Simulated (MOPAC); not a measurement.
# TiS2 at PM7: moving one setting at a time

Aim: start from a run with usual settings and see what each changed setting does to the results.

Program: MOPAC 23.2.5. Level of theory: PM7, atoms fixed, no spin polarisation. These are calculated values, not measurements.

**1. The starting structure**

The structure is trigonal, space group P-3m1 (No. 164). Conventional cell: a = 3.411 Å, b = 3.411 Å, c = 5.741 Å, α = 90.00°, β = 90.00°, γ = 120.00°. Around Ti (site symmetry -3m) lie 6 S at 2.42 Å. S (site symmetry 3m) has 3 Ti at 2.42 Å as nearest neighbours.

Structure file:

```cif
data_structure
_symmetry_space_group_name_H-M 'P-3m1'
_symmetry_Int_Tables_number 164
_cell_length_a 3.4109
_cell_length_b 3.4109
_cell_length_c 5.7407
_cell_angle_alpha 90.000
_cell_angle_beta 90.000
_cell_angle_gamma 120.000
_cell_volume 57.84
loop_
_atom_site_label
_atom_site_type_symbol
_atom_site_symmetry_multiplicity
_atom_site_Wyckoff_symbol
_atom_site_fract_x
_atom_site_fract_y
_atom_site_fract_z
_atom_site_occupancy
Ti1 Ti 1 a 0.00000 0.00000 0.00000 1
S1 S 2 d 0.33333 0.66667 0.24483 1
```

**2. The reference run**

The gap of PM6 and PM7 is a difference of Hartree-Fock-like orbital energies, with no screening; it often comes out too large, and it hangs on the parameters.

Input file run.mop:

```
PM7 1SCF GRADIENTS AUX(PRECISION=6) THREADS=1
crystal as a cluster of 3x3x2 conventional cells

Ti 0.000000 1 0.000000 1 0.000000 1
S -0.000000 1 1.969291 1 1.405521 1
S 1.705456 1 0.984645 1 4.335189 1
Ti 0.000000 1 0.000000 1 5.740710 1
S -0.000000 1 1.969291 1 7.146231 1
S 1.705456 1 0.984645 1 10.075900 1
Ti 8.527280 1 2.953936 1 0.000000 1
S -1.705456 1 4.923227 1 1.405521 1
S -0.000000 1 3.938582 1 4.335189 1
Ti 8.527280 1 2.953936 1 5.740710 1
S -1.705456 1 4.923227 1 7.146231 1
S -0.000000 1 3.938582 1 10.075900 1
Ti 6.821824 1 5.907873 1 0.000000 1
S -3.410912 1 7.877164 1 1.405521 1
S -1.705456 1 6.892518 1 4.335189 1
Ti 6.821824 1 5.907873 1 5.740710 1
S -3.410912 1 7.877164 1 7.146231 1
S -1.705456 1 6.892518 1 10.075900 1
Ti 3.410912 1 0.000000 1 0.000000 1
S 3.410912 1 1.969291 1 1.405521 1
S 5.116368 1 0.984645 1 4.335189 1
Ti 3.410912 1 0.000000 1 5.740710 1
S 3.410912 1 1.969291 1 7.146231 1
S 5.116368 1 0.984645 1 10.075900 1
Ti 1.705456 1 2.953936 1 0.000000 1
S 1.705456 1 4.923227 1 1.405521 1
S 3.410912 1 3.938582 1 4.335189 1
Ti 1.705456 1 2.953936 1 5.740710 1
S 1.705456 1 4.923227 1 7.146231 1
S 3.410912 1 3.938582 1 10.075900 1
Ti -0.000000 1 5.907873 1 0.000000 1
S -0.000000 1 7.877164 1 1.405521 1
S 1.705456 1 6.892518 1 4.335189 1
Ti -0.000000 1 5.907873 1 5.740710 1
S -0.000000 1 7.877164 1 7.146231 1
S 1.705456 1 6.892518 1 10.075900 1
Ti 6.821824 1 0.000000 1 0.000000 1
S 6.821824 1 1.969291 1 1.405521 1
S 8.527280 1 0.984645 1 4.335189 1
Ti 6.821824 1 0.000000 1 5.740710 1
S 6.821824 1 1.969291 1 7.146231 1
S 8.527280 1 0.984645 1 10.075900 1
Ti 5.116368 1 2.953936 1 0.000000 1
S 5.116368 1 4.923227 1 1.405521 1
S 6.821824 1 3.938582 1 4.335189 1
Ti 5.116368 1 2.953936 1 5.740710 1
S 5.116368 1 4.923227 1 7.146231 1
S 6.821824 1 3.938582 1 10.075900 1
Ti 3.410912 1 5.907873 1 0.000000 1
S 3.410912 1 7.877164 1 1.405521 1
S 5.116368 1 6.892518 1 4.335189 1
Ti 3.410912 1 5.907873 1 5.740710 1
S 3.410912 1 7.877164 1 7.146231 1
S 5.116368 1 6.892518 1 10.075900 1
Tv 10.232736 1 0.000000 1 0.000000 1
Tv -5.116368 1 8.861809 1 0.000000 1
Tv 0.000000 1 0.000000 1 11.481420 1
```

On the command line:

```sh
> mopac run.mop
```

Standard output:

```text
be used
 *  1SCF       - DO 1 SCF AND THEN STOP
 *  THREADS=1  - MULTI-THREADING NOT USED
 *  T=         - A TIME OF 172800.0 SECONDS REQUESTED
 *  DUMP=N     - RESTART FILE WRITTEN EVERY 7200.0 SECONDS REQUESTED
 *  AUX        - OUTPUT AUXILIARY INFORMATION
 *  GRADIENTS  - ALL GRADIENTS TO BE PRINTED
 *******************************************************************************
PM7 1SCF GRADIENTS AUX(PRECISION=6) THREADS=1
 crystal as a cluster of 3x3x2 conventional cells

   ATOM   CHEMICAL          X               Y               Z
  NUMBER   SYMBOL      (ANGSTROMS)     (ANGSTROMS)     (ANGSTROMS)

     1      Ti          0.00000000  *   0.00000000  *   0.00000000  *
     2       S         -0.00000000  *   1.96929100  *   1.40552100  *
     3       S          1.70545600  *   0.98464500  *   4.33518900  *
[... 53 lines of this table left out ...]
    57      Tv          0.00000000  *   0.00000000  *  11.48142000  *

                   THE SYSTEM IS A SOLID

                UNIT CELL TRANSLATION VECTORS

              X                Y              Z
    T1 =    10.2327360      0.0000000      0.0000000
    T2 =    -5.1163680      8.8618090      0.0000000
    T3 =     0.0000000      0.0000000     11.4814200

          CARTESIAN COORDINATES

    NO.       ATOM           X           Y           Z

     1        Ti          0.0000      0.0000      0.0000
     2         S         -0.0000      1.9693      1.4055
     3         S          1.7055      0.9846      4.3352
[... 50 lines of this table left out ...]
    54         S          5.1164      6.8925     10.0759

 General Reference for PM7:
 "Optimization of Parameters for Semiempirical Methods VI: More Modifications to the
 NDDO Approximations and Re-optimization of Parameters", J. J. P. Stewart, J. Mol. Mod., 1:32, 19 (2013)

           Empirical Formula: Ti18 S36  =    54 atoms

      RHF CALCULATION, NO. OF DOUBLY OCCUPIED LEVELS = 144

                   THE SYSTEM IS A SOLID

                UNIT CELL TRANSLATION VECTORS

              X                Y              Z
    T1 =    10.2327360      0.0000000      0.0000000
    T2 =    -5.1163680      8.8618090      0.0000000
    T3 =     0.0000000      0.0000000     11.4814200

 -------------------------------------------------------------------------------
 PM7 1SCF GRADIENTS AUX(PRECISION=6) THREADS=1
 crystal as a cluster of 3x3x2 conventional cells

     1SCF WAS SPECIFIED, SO BFGS WAS NOT USED
     SCF FIELD WAS ACHIEVED

                              PM7 CALCULATION
                                                       MOPAC v23.2.5 Linux

          FINAL HEAT OF FORMATION =      -2165.83378 KCAL/MOL =   -9061.84854 KJ/MOL
          H.o.F. per unit cell    =       -120.32410 KCAL, for 18 unit cells, unit cell = Ti1 S2

          GRADIENT NORM           =         70.20277          =       9.55339 PER ATOM
          IONIZATION POTENTIAL    =          8.321372 EV
          HOMO LUMO ENERGIES (EV) =         -8.321 -4.202
          NO. OF FILLED LEVELS    =        144
          MOLECULAR WEIGHT        =       2016.3600         POINT GROUP:  C1

          VOLUME OF UNIT CELL     =       1041.142 CUBIC ANGSTROMS

          DENSITY                 =          3.216 GRAMS/CC
                              A   =         10.233 ANGSTROMS
                              B   =         10.233 ANGSTROMS
                              C   =         11.481 ANGSTROMS
                            ALPHA =         90.000 DEGREES
                            BETA  =         90.000 DEGREES
                            GAMMA =        120.000 DEGREES

           Pressure required to constrain translation vectors
           Tv(  55)  Pressure:   0.49 GPa
           Tv(  56)  Pressure:   0.50 GPa
           Tv(  57)  Pressure:   3.00 GPa

           Stress tensor in GPa using Voigt notation (xx, yy, zz, yz, xz, xy):
               -0.494    -0.507    -6.013    -0.006    -0.000     0.001

          SCF CALCULATIONS        =          1

          WALL-CLOCK TIME         =          1 MINUTE AND 23.232 SECONDS
          COMPUTATION TIME        =          1 MINUTE AND 23.216 SECONDS

          LARGEST ATOMIC GRADIENTS

          Atom     Label                     Cartesian Gradients           Cartesian Coordinates       |Gradient|
                                           X          Y          Z        X          Y          Z

[... 6 lines left out ...]
       FINAL  POINT  AND  DERIVATIVES
[... 147 lines left out ...]
    146         49 Ti    CARTESIAN Y     5.907873     -0.055261  KCAL/ANGSTROM
    147         49 Ti    CARTESIAN Z     0.000000      0.160756  KCAL/ANGSTROM
    148         50  S    CARTESIAN X     3.410912      0.582796  KCAL/ANGSTROM
    149         50  S    CARTESIAN Y     7.877164      0.073251  KCAL/ANGSTROM
    150         50  S    CARTESIAN Z     1.405521      8.407114  KCAL/ANGSTROM
    151         51  S    CARTESIAN X     5.116368     -0.167088  KCAL/ANGSTROM
    152         51  S    CARTESIAN Y     6.892518      0.511801  KCAL/ANGSTROM
    153         51  S    CARTESIAN Z     4.335189     -8.392311  KCAL/ANGSTROM
    154         52 Ti    CARTESIAN X     3.410912      0.078143  KCAL/ANGSTROM
    155         52 Ti    CARTESIAN Y     5.907873     -0.230385  KCAL/ANGSTROM
    156         52 Ti    CARTESIAN Z     5.740710     -0.129453  KCAL/ANGSTROM
    157         53  S    CARTESIAN X     3.410912     -0.539274  KCAL/ANGSTROM
    158         53  S    CARTESIAN Y     7.877164     -0.170294  KCAL/ANGSTROM
    159         53  S    CARTESIAN Z     7.146231      8.750226  KCAL/ANGSTROM
    160         54  S    CARTESIAN X     5.116368      0.063548  KCAL/ANGSTROM
    161         54  S    CARTESIAN Y     6.892518     -0.286288  KCAL/ANGSTROM
    162         54  S    CARTESIAN Z    10.075900     -8.784765  KCAL/ANGSTROM
    163         55 Tv    CARTESIAN X    10.232736     -7.156585  KCAL/ANGSTROM
    164         55 Tv    CARTESIAN Y     0.000000     -4.161747  KCAL/ANGSTROM
    165         55 Tv    CARTESIAN Z     0.000000     16.838352  KCAL/ANGSTROM
    166         56 Tv    CARTESIAN X    -5.116368     -0.134101  KCAL/ANGSTROM
    167         56 Tv    CARTESIAN Y     8.861809     -8.523173  KCAL/ANGSTROM
    168         56 Tv    CARTESIAN Z     0.000000    -17.608694  KCAL/ANGSTROM
    169         57 Tv    CARTESIAN X     0.000000      0.099326  KCAL/ANGSTROM
    170         57 Tv    CARTESIAN Y     0.000000     -0.213344  KCAL/ANGSTROM
    171         57 Tv    CARTESIAN Z    11.481420    -39.130151  KCAL/ANGSTROM

   ATOM   CHEMICAL          X               Y               Z
  NUMBER   SYMBOL      (ANGSTROMS)     (ANGSTROMS)     (ANGSTROMS)

     1      Ti          0.00000000  *   0.00000000  *   0.00000000  *
     2       S         -0.00000000  *   1.96929100  *   1.40552100  *
     3       S          1.70545600  *   0.98464500  *   4.33518900  *
[... 53 lines of this table left out ...]
    57      Tv          0.00000000  *   0.00000000  *  11.48142000  *

                             CARTESIAN COORDINATES

   1   Ti        0.000000000     0.000000000     0.000000000
   2    S       -0.000000000     1.969291000     1.405521000
   3    S        1.705456000     0.984645000     4.335189000
[... 50 lines of this table left out ...]
  54    S        5.116368000     6.892518000    10.075900000

           Empirical Formula: Ti18 S36  =    54 atoms

                  EIGENVALUES
 -34.13034 -33.46567 -27.75252 -27.75179 -27.75012 -27.74942 -27.74868 -27.74817
 -27.31953 -27.31836 -27.31595 -27.31573 -27.31521 -27.31318 -25.60442 -25.60403
 -25.60137 -25.59992 -25.59840 -25.59371 -25.20776 -25.15075 -25.14163 -25.13182
[... 57 lines of this table left out ...]
  12.49392  12.49595  12.68611  12.68733  12.68743  12.68866

              NET ATOMIC CHARGES AND DIPOLE CONTRIBUTIONS

  ATOM NO.   TYPE          CHARGE      No. of ELECS.   s-Pop       p-Pop       d-Pop
    1         Ti          -0.495626        4.4956     0.62772     0.25799     3.60992
    2          S           0.245459        5.7545     1.82349     3.91165     0.01940
    3          S           0.237557        5.7624     1.82369     3.91948     0.01927
[... 50 lines of this table left out ...]
   54          S           0.282431        5.7176     1.82170     3.87662     0.01925

          ATOMIC ORBITAL ELECTRON POPULATIONS

     Atom    s        px        py        pz      x^2-y^2     xz        z^2       yz        xy
    1 Ti   0.62772   0.07975   0.07973   0.09851   0.69761   0.88645   0.43472   0.88479   0.70636
    2  S   1.82349   1.17931   1.17476   1.55758   0.00507   0.00358   0.00182   0.00361   0.00531
    3  S   1.82369   1.17938   1.18149   1.55861   0.00522   0.00357   0.00183   0.00356   0.00509
[... 50 lines of this table left out ...]
   54  S   1.82170   1.15980   1.16282   1.55400   0.00537   0.00338   0.00191   0.00337   0.00522

 **********************
 *                    *
 * JOB ENDED NORMALLY *
 *                    *
 **********************

 TOTAL JOB TIME:            83.30 SECONDS

 == MOPAC DONE ==
```

It took 83 s on 1 thread of Arm Neoverse V2, shared host; peak memory 0.078 GiB.

Gap 4.12 eV. The 54 atoms of the cluster fold only a few k-points onto the zone centre, so gap and energy may not be converged in the cluster's size.

**3. Change: method = MNDOD**

run.mop: that of step 2 with these lines changed.

```diff
@@ -1,2 +1,2 @@
-PM7 1SCF GRADIENTS AUX(PRECISION=6) THREADS=1
+MNDOD 1SCF GRADIENTS AUX(PRECISION=6) THREADS=1
 crystal as a cluster of 3x3x2 conventional cells
```

On the command line:

```sh
> mopac run.mop
```

Standard output:

```text
[... start of the log left out ...]
    46        Ti          5.1164      2.9539      5.7407
    47         S          5.1164      4.9232      7.1462
    48         S          6.8218      3.9386     10.0759
    49        Ti          3.4109      5.9079      0.0000
    50         S          3.4109      7.8772      1.4055
    51         S          5.1164      6.8925      4.3352
    52        Ti          3.4109      5.9079      5.7407
    53         S          3.4109      7.8772      7.1462
    54         S          5.1164      6.8925     10.0759

  S: (MNDO/d): W.THIEL AND A.A.VOITYUK, J. PHYS. CHEM., 100, 616 (1996)
 DATA ARE NOT AVAILABLE FOR ELEMENT NO. 22

          SOME ELEMENTS HAVE BEEN SPECIFIED FOR WHICH
          NO PARAMETERS ARE AVAILABLE.  CALCULATION STOPPED.

          Parameters for some elements are missing

           Empirical Formula: Ti18 S36  =    54 atoms

 ******************************************************************************
 *                                                                            *
 *     Error and normal termination messages reported in this calculation     *
 *                                                                            *
 * Parameters for some elements are missing                                   *
 * JOB ENDED NORMALLY                                                         *
 *                                                                            *
 ******************************************************************************

 TOTAL JOB TIME:             0.00 SECONDS

 == MOPAC DONE ==
```

Run time: 0.05 s. Hardware: 1 thread of Arm Neoverse V2, shared host; peak memory 0.015 GiB.

The program refused the job: «Parameters for some elements are missing».

(Part 1 of 2 ends here.)
